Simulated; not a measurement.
# SnClF: energy along a strain

SnClF, P4/nmm, a = 3.971 Å, c = 7.242 Å. The structure is a Materials Project entry; whether it is the stable form wasn't checked. The program: PBEsol, PAW, 420 eV, Γ-centred 8×8×4 mesh on 6 atoms, Gaussian smearing 0.05 eV; no spin polarisation. Cell vectors (Å): 3.971 0.000 0.000; 0.000 3.971 0.000; 0.000 0.000 7.242. The cell is strained by x per cent times the pattern (0 0 0 0 1 0) in the order xx yy zz yz xz xy (engineering shears), with fractional coordinates held. y is the free energy over the start, V0 = 19.035 Å³/atom. Symmetry makes y even in x.

| x (%) | y (meV/atom) |
| --- | --- |
| -4.00 | ? |
| -2.00 | 0.62 |
| 0.00 | 0.00 |
| 1.00 | 0.17 |
| 2.50 | 0.97 |
| 3.00 | 1.40 |
| 3.50 | 1.90 |

Question: Fit y = c2 x² + c4 x⁴ to the other rows, get the stiffness along the pattern, and predict the missing energy.

Answer: Least squares on the rows shown. y = 0.1562 x² − 8.615×10⁻⁵ x⁴. The clamped-ion stiffness p·C·p = 2 × 1.562 eV × 160.2 / 19.035 Å³ = 26 GPa, which is C55 in these axes. At x = -4.00 the fit asked for gives 2.48 meV/atom. The run gave 2.47 meV/atom, so the fit is 0.01 meV/atom too high, within twice the rms miss on the fitted rows (0.007 meV/atom).

Cost: 7 runs of about 3.8 core-minutes in all, on Intel Xeon Processor @ 2.50GHz (Skylake/Cascade Lake) (shared hosts).